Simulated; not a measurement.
GdNi:

```
Gd Ni
1.0
     1.88900   -5.18250    0.00000
     1.88900    5.18250    0.00000
     0.00000    0.00000    4.22100
Gd Ni
2 2
Direct
  0.14000 0.86000 0.75000
  0.86000 0.14000 0.25000
  0.42800 0.57200 0.75000
  0.57200 0.42800 0.25000
```

```yaml
Program: an electronic-structure code
Task: relaxation of cell and atoms
Functional: RPBE
Dispersion: D4
Potentials_or_basis: built-in PAW
Cutoff: "420 eV (not typed: the program's choice for these potentials)"
k_mesh: 8 × 8 × 6
Occupations: fermi-dirac, width 0.05 eV
Spin: collinear spin, ferromagnetic start
Starting_moments: "[7.0, 7.0, 1.0, 1.0] μB"
```

At the start: volume 20.66 Å³/atom.

Problem. Where does the relaxation end?

Solution. It ends after 6 steps and the volume is 20.16 Å³/atom (-2.4 %); space group Cmcm (No. 63, to 0.05 Å); moment 14.44 μB per cell.

The path:
| step | energy change (eV) | largest force (eV/Å) | volume (Å³) |
| --- | --- | --- | --- |
| 1 | 0.0000 | 0.0780 | 82.65 |
| 2 | -0.0089 | 0.0369 | 79.56 |
| 3 | -0.0121 | 0.0391 | 80.68 |
| 4 | -0.0130 | 0.0085 | 80.67 |
| 5 | -0.0133 | 0.0026 | 80.65 |
| 6 | -0.0128 | 0.0026 | 80.65 |

Final structure:
```cif
data_structure
_symmetry_space_group_name_H-M 'P 1'
_symmetry_Int_Tables_number 1
_cell_length_a 5.4624
_cell_length_b 5.4624
_cell_length_c 4.2291
_cell_angle_alpha 90.000
_cell_angle_beta 90.000
_cell_angle_gamma 140.270
_cell_volume 80.65
loop_
_atom_site_label
_atom_site_type_symbol
_atom_site_fract_x
_atom_site_fract_y
_atom_site_fract_z
_atom_site_occupancy
Gd1 Gd 0.13956 0.86044 0.75000 1
Gd2 Gd 0.86044 0.13956 0.25000 1
Ni1 Ni 0.42474 0.57526 0.75000 1
Ni2 Ni 0.57526 0.42474 0.25000 1
```

Caveat: the plane-wave basis is chosen anew once the cell has moved, so the energies of steps on either side of that aren't comparable; without U or exact exchange the f levels are misplaced, which can close gaps and shift moments and volumes; the PAW data sets come from PBE, with cores solved anew for the run's functional, which leaves a small shift of forces and pressure.

Run time: the RPBE+D4 cell relaxation behind this (4 atoms in its input) took 2.8 min of wall time on 2 threads of Intel Xeon Platinum 8259CL (Skylake/Cascade Lake), with a peak memory of 0.86 GiB. The command was `dft run input.yaml --threads 2 --pin off --max-ram 5632MiB --backend cpu --events-out ev --progress --plain --runs-dir out`. The host was shared, so the time is rough. The program was a development build.
